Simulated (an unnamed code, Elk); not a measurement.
# LiCl (Fm-3m): several responses side by side

The conventional cell has a = 5.130 Å, b = 5.130 Å, c = 5.130 Å, α = 90.00°, β = 90.00°, γ = 90.00°. Li (atom 1) is surrounded by 6 Cl at 2.56 Å. Cl (atom 2) is surrounded by 6 Li at 2.56 Å.

The unnamed code runs use the cell relaxed by PAW under their functional, Elk runs the cell as listed.

Task: How far does TB-mBJ open the gap? (TB-mBJ, all-electron APW+lo in Elk 11.2.3 with local patches, scalar-relativistic; a = 5.130 Å; k mesh 16×16×16, Fermi-Dirac smearing of 0.027 eV, RKmax 7.5; semilocal: LDA on 16×16×16)

Result: Kohn-Sham gaps on a k mesh: semilocal gap = 5.99 eV, TB-mBJ gap = 8.53 eV, c = 1.34.

Task: How stiff is it? (PBEsol, all-electron LAPW in the unnamed code, scalar-relativistic; a = 5.063 Å; k mesh 8×8×8, strains of ±0.003, fixed occupations, basis error target 1 meV/atom)

Result: Elastic moduli (Hill averages, relaxed ions; θ_D from sound speeds over directions): B = 35.1 GPa, G = 23.8 GPa, C11 = 63.5 GPa, C44 = 25.6 GPa, ν = 0.224, θ_D = 431 K.

Task: How does it vibrate? (PBEsol, all-electron LAPW in the unnamed code, scalar-relativistic; a = 5.063 Å; k mesh 8×8×8, fixed occupations, basis error target 1 meV/atom; q mesh 2×2×2)

Result: Harmonic phonons by finite displacements (no LO-TO term; negative means unstable): highest mode = 404 cm⁻¹, lowest at L = 116 cm⁻¹, lowest at X = 125 cm⁻¹, highest at Γ = 206 cm⁻¹.

Task: How does it screen a field? (PBEsol, PAW on the unnamed code's default frozen-core files (fitted under PBE), scalar-relativistic; a = 5.063 Å; k mesh 8×8×8, fixed occupations, cutoff 420 eV)

Result: Dielectric response and Born charges by linear response (direction means): ε∞ = 3.07, largest |Z*| = 1.17 e, ε₀ = 11.5.

Known limits: an audit marked the listed cell as up to 0.3 per cent off later refinements (TB-mBJ); TB-mBJ has no energy functional, levels alone carry meaning (TB-mBJ); frozen-core PAW files fitted under PBE, their cores solved anew for the functional of the run (field response); zone-boundary modes aren't tested (field response); semilocal gaps are low, so ε∞ comes out large.

Wall-clock times, where recorded: PBEsol phonon run in the unnamed code (2 runs), 4 to 44 s each on 2 threads of Intel Xeon Platinum 8259CL (Skylake/Cascade Lake); PBEsol elastic-constant run in the unnamed code (2 atoms), 31 s on one thread of Arm Neoverse N1. The times give a sense of scale, and aren't a controlled comparison. The hosts were shared, and the unnamed code was a development build.
